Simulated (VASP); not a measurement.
Set up this calculation in VASP 6.6.1, as the native input.

```yaml
Task: relaxation of cell and atoms
Functional: PBEsol
Potentials_or_basis: VASP PAW PBE potentials, release 64 (Mg, F)
Cutoff: 600 eV
k_mesh: 6 × 6 × 4
Occupations: gaussian, width 0.02 eV
Spin: no spin polarisation
Further_INCAR_settings: ALGO = Normal; EDIFF = 1e-07; IBRION = 2; EDIFFG = -0.005; NSW = 90; ISIF = 3
```

The structure of MgF2 lies in POSCAR:

```
MgF2
1.0
    5.2293240000     -1.9694440000      0.0000000000
    5.2293240000      1.9694440000      0.0000000000
   -4.2434290000      0.0000000000      5.2669020000
Mg F
2 4
Direct
    0.8954030000      0.8954030000      0.1508670000
    0.1045970000      0.1045970000      0.8491330000
    0.6487990000      0.6487990000      0.8959450000
    0.0000000000      0.0000000000      0.5000000000
    0.3512010000      0.3512010000      0.1040550000
    0.0000000000      0.0000000000      0.0000000000
```

The cell comes from a database or a generator and needn't be the stable form of this composition.

One way to write it, as run:

INCAR

```
SYSTEM = MgF2
PREC = Accurate
ENCUT = 600
EDIFF = 1E-7
ISMEAR = 0
SIGMA = 0.02
LREAL = .False.
LASPH = .True.
NELM = 100
ALGO = Normal
ISIF = 3
LWAVE = .False.
LCHARG = .False.
GGA = PS
IBRION = 2
NSW = 90
EDIFFG = -0.005
```

KPOINTS

```
regular mesh
0
Gamma
  6 6 4
  0 0 0
```

Potentials or basis: VASP PAW PBE potentials, release 64 (Mg, F).

The run is started by

```sh
$ cat potpaw_PBE.64/Mg/POTCAR potpaw_PBE.64/F/POTCAR > POTCAR
$ mpirun -np 1 vasp_std > vasp.out
```

Results of the run:

| Quantity | Value |
| --- | --- |
| Relaxed volume | 18.11 Å³/atom |
| Relaxed cell | a = 5.769 Å, b = 5.769 Å, c = 6.337 Å, α = 122.92°, β = 122.92°, γ = 39.11° |
| Space group after relaxing (to 0.05 Å) | Imma (No. 74) |
| Energy gained by relaxing | 11.6 meV/atom |
| Ionic steps | 25 |
| Pressure after relaxing | 0.0 GPa |
| Largest force after relaxing | 0.005 eV/Å |
| Band gap on the k mesh | 6.54 eV, indirect (least direct gap 6.62 eV) |

Caveat: the PAW data sets were made with another functional, which shifts forces and pressure a little.

It took 22 min on 1 thread of AMD EPYC 9R45 96-Core Processor (Zen 5) (shared host), peak memory 0.38 GiB.
